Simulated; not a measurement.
The system is BaLiF3.

```
Ba F Li
1.0
     3.98858    0.00000    0.00000
     0.00000    3.98858    0.00000
     0.00000    0.00000    3.98858
Ba F Li
1 3 1
Direct
  0.00000 0.00000 0.00000
  0.50000 0.00000 0.50000
  0.50000 0.50000 0.00000
  0.00000 0.50000 0.50000
  0.50000 0.50000 0.50000
```

The cell comes from a database or a generator and needn't be the stable form of this composition.

Program: an electronic-structure code. Alike in all runs: task band structure; potentials or basis built-in PAW; no spin polarisation; cell as given; k mesh 7 × 7 × 7; smearing fermi-dirac 0.05 eV.

Task: Order these runs on this cell by their pressure, lowest first.
A. level PBE; cutoff (eV) 420
B. level r2SCAN; cutoff (eV) 500
C. level LDA; cutoff (eV) 420

Result: C (-6.0 GPa), B (-0.4 GPa), A (2.6 GPa).

Caveats: the PAW data sets come from PBE, with cores solved anew for the run's functional, which leaves a small shift of forces and pressure (some runs).

Time and hardware: 3 timed runs behind this (inputs of 5 atoms) took 8.3 to 18 s of wall time each, on 2 threads of Intel Xeon at 2.5 GHz (Skylake/Cascade Lake). The hosts were shared, and the program was a development build.
